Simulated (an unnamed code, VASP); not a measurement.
**Two plane-wave programs on Te**

INCAR

```
SYSTEM = Te
  ALGO = Normal
  EDIFF = 1E-7
  EDIFFG = -0.01
  ENCUT = 600
  GGA = RP
  IBRION = 2
  ISIF = 3
  ISMEAR = -1
  LASPH = .TRUE.
  LCHARG = .FALSE.
  LREAL = .FALSE.
  LWAVE = .FALSE.
  NELM = 80
  NSW = 40
  PREC = Accurate
  SIGMA = 0.05
```

KPOINTS

```
k-points
0
G
  9 9 9
  0 0 0
```

The input POSCAR:

```
Te
1.0
    2.3059043427      1.3313144930      1.6909537039
   -2.3059043427      1.3313144930      1.6909537039
    0.0000000000     -2.6626289860      1.6909537039
Te
1
Direct
    0.5000000000      0.5000000000      0.5000000000
```

input.yaml

```yaml
crystal:
  lattice:
    - [2.3059043427, 1.331314493, 1.6909537039]
    - [-2.3059043427, 1.331314493, 1.6909537039]
    - [0.0, -2.662628986, 1.6909537039]
  atoms:
    - { symbol: Te, position: [0.5, 0.5, 0.5] }
hamiltonian:
  xc: rpbe
  pseudopotentials: { kind: paw }
kpoints:
  mp_grid: { grid: [9, 9, 9] }
scf:
  occupations: { method: fermi_dirac, width: 0.05 }
output:
  forces: true
  stress: true
  eigenvalues: true
relax:
  f_tol: 0.01
  max_steps: 40
  cell: { stress_tol: 0.05 }
```

This isn't the form of Te at room conditions, which is trigonal, of chains.

Alike in both runs: task relaxation of cell and atoms; functional RPBE; k mesh 9 × 9 × 9; occupations fermi-dirac, width 0.05 eV; no spin polarisation.

|  | VASP | unnamed code |
| --- | --- | --- |
| version | VASP 6.6.1 | unnamed code |
| potentials or method | VASP PAW PBE potentials, release 64 (Te) | unnamed-code PAW |
| plane-wave cutoff (eV) | 600 | 420 |
| valence electrons in the cell | 6 | 16 |

|  | VASP | unnamed code | unnamed code less VASP |
| --- | --- | --- | --- |
| gap on the k mesh at the Fermi level, each at its own relaxed structure (eV) | none | none | - |
| relaxed volume (Å³/atom) | 33.76 | 33.80 | +0.044 |
| relaxed cell length with the largest relative difference (Å) | 3.232 | 3.234 | +0.0017 |
| energy change over the relaxation (meV/atom) | -32 | -33 | -1.3 |

A gap of «none» marks a metal or a gap that the smearing closes. The two sets of potentials don't hold the same shells in valence.

Caveats: the PAW data sets were made with another functional, which shifts forces and pressure a little (VASP); the plane-wave basis is chosen anew once the cell has moved, so the energies of steps on either side of that aren't comparable (unnamed code); the PAW data sets come from PBE, with cores solved anew for the run's functional, which leaves a small shift of forces and pressure (unnamed code). The runs have no spin-orbit coupling, so splittings on Te are missing.

Time and hardware:

- unnamed code: 8.9 s of wall time on 2 threads of an Arm Neoverse V1, started by `dft run input.yaml --threads 2 --pin off --max-ram 5632MiB --backend cpu --events-out ev --progress --plain --runs-dir out`.

Each time is that of a single run on a shared host, so it is rough. The unnamed code's time covers its whole relaxation, of 8 steps. The unnamed code was a development build. These times show the scale of the cost.
